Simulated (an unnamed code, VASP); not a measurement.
# TiB: VASP beside the unnamed code

File INCAR:

```
SYSTEM = TiB
  PREC = Accurate
  ENCUT = 520
  EDIFF = 1E-6
  ISMEAR = 0
  SIGMA = 0.15
  LREAL = .False.
  LASPH = .True.
  NELM = 100
  ALGO = Fast
  ISIF = 2
  LWAVE = .False.
  LCHARG = .True.
  GGA = PE
  LELF = .True.
  LVHAR = .True.
  NBANDS = 14
```

Contents of KPOINTS:

```
regular mesh
0
Gamma
  20 20 20
  0 0 0
```

The input POSCAR:

```
TiB
1.0
    0.0000000000      2.1010000000      2.1010000000
    2.1010000000      0.0000000000      2.1010000000
    2.1010000000      2.1010000000      0.0000000000
Ti B
1 1
Direct
    0.6881704852      0.7706098383      0.7706098383
    0.0000000000      0.0000000000      0.0000000000
```

Input for the unnamed code:

```yaml
crystal:
  lattice:
    - [0.0, 2.101, 2.101]
    - [2.101, 0.0, 2.101]
    - [2.101, 2.101, 0.0]
  atoms:
    - { symbol: Ti, position: [0.6881704852, 0.7706098383, 0.7706098383] }
    - { symbol: B, position: [0.0, 0.0, 0.0] }
basis:
  ecutwfc: 420
kpoints:
  mp_grid: { grid: [20, 20, 20] }
hamiltonian:
  xc: pbe
scf:
  occupations: { method: gaussian, width: 0.15 }
output:
  forces: true
  stress: true
  eigenvalues: true
```

Change from the starting cell: all Ti atoms moved +0.150 Å, as atom 1 towards its neighbour atom 2 (B) at 1.820 Å.

Alike in both runs: task single point; functional PBE; k mesh 20 × 20 × 20; occupations gaussian, width 0.15 eV; no spin polarisation.

```csv
,VASP,unnamed code
version,VASP 6.6.1,unnamed code
potentials or method,"VASP PAW PBE potentials, release 64 (Ti_sv, B)","scalar-relativistic, plane waves, PAW"
plane-wave cutoff (eV),520,420
valence electrons in the cell,15,15
```

The unnamed code gave:

```
gap on the k mesh at the Fermi level (eV) : none
rms of the force components (eV/Å)        : 2.459
```

Q: Estimate VASP's values.

A: gap on the k mesh at the Fermi level (eV): none; rms of the force components (eV/Å): 2.510.

Atom by atom the forces differ by 0.051 eV/Å (rms over components). A gap of «none» marks a metal or a gap that the smearing closes.

Caveats: forces of over 1 eV/Å show positions far from the minimum, so gaps and moduli don't describe the material at rest.
